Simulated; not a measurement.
LaSb: levels with and without spin–orbit coupling

```yaml
crystal:
  lattice:
    - [0.00000, 3.24500, 3.24500]
    - [3.24500, 0.00000, 3.24500]
    - [3.24500, 3.24500, 0.00000]
  atoms:
    - { symbol: La, position: [0.00000, 0.00000, 0.00000] }
    - { symbol: Sb, position: [0.50000, 0.50000, 0.50000] }
```

Atom numbers follow the list: La1, Sb2.

The cell is COD entry 1537613, as deposited and not checked against the literature; nothing was relaxed.

Levels of theory: DFT, PBE, all-electron LAPW, scalar-relativistic; DFT, PBE, all-electron LAPW, Dirac equation with spin-orbit coupling.

Settings: a Γ-centred 10×10×10 k mesh, Fermi–Dirac smearing of 0.05 eV, basis error target 1 meV/atom, no spin polarisation.

Levels between -4 and 1 eV, each run counted from its own valence-band top where it has a gap, else its Fermi level. Scalar levels are listed once for both spins; with the coupling every spinor state is counted. Levels near the edges of the range can cross them.

Question: At Γ (0.000, 0.000, 0.000) the scalar-relativistic levels are 0.20 (×3). What are they with spin–orbit coupling?

Answer: -0.26 (×2), 0.31 (×4).

Question: At L (0.500, 0.500, 0.500) the scalar-relativistic levels are -3.23, -1.64 (×2). What are they with spin–orbit coupling?

Answer: -3.31 (×2), -1.83 (×2), -1.59 (×2).

Question: At W (0.500, 0.250, 0.750) the scalar-relativistic levels are -1.76, -1.39 (×2). What are they with spin–orbit coupling?

Answer: -1.90 (×2), -1.44 (×2), -1.42 (×2).

Cost: of two timed runs behind this (inputs of 2 atoms), the shorter needed 22 s of wall time and the longer 2 min, on one thread (processor not recorded). Launch command of the longer: `dft run input.yaml --threads 1 --pin off --max-ram 2048MiB --backend cpu --events-out ev --progress --plain --runs-dir out`. The program was a development build.
